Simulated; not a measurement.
Runs of the program on ZrNi. The structure is orthorhombic, space group Cmcm (No. 63). The conventional cell has a = 3.268 Å, b = 9.937 Å, c = 4.101 Å, α = 90.00°, β = 90.00°, γ = 90.00°. Around Zr (site symmetry m2m) lie 7 Ni at 2.68 to 2.77 Å. Ni (site symmetry m2m) has 2 Ni at 2.62 Å and 7 Zr at 2.68 to 2.77 Å as nearest neighbours.

| task | level | cutoff (eV) | basis error allowed | pressure (GPa) | moment (μB) | largest force (eV/Å) |
| --- | --- | --- | --- | --- | --- | --- |
| band structure | PBEsol | 255 | 0.002 eV/atom | -4.5 | 0.00 | 0.08 |
| band structure | LDA | 255 | 0.002 eV/atom | -8.7 | 0.00 | (a) |
| band structure | r2SCAN | 255 | 0.002 eV/atom | -1.1 | 0.00 | 0.11 |
| single point | PBEsol | 276 | 0.001 eV/atom | -4.5 | 0.00 | 0.08 |

Alike in all rows: potentials or basis all-electron LAPW, scalar-relativistic; spin collinear, ferromagnetic start; cell as given; k mesh 9 × 9 × 7; smearing fermi-dirac 0.05 eV.

Fill in the values left out.

(a) 0.19.

Not every run made on this cell is shown here.

Wall times with 4 atoms in the input: LDA band structure, 78 s; PBEsol band structure, 79 s; PBEsol single point, 80 s; r2SCAN band structure, 2 min. They ran on 4 threads of Arm Neoverse V1 or Intel Xeon Platinum 8259CL (Skylake/Cascade Lake). This isn't a like-for-like benchmark. The hosts were shared, and the program was a development build.
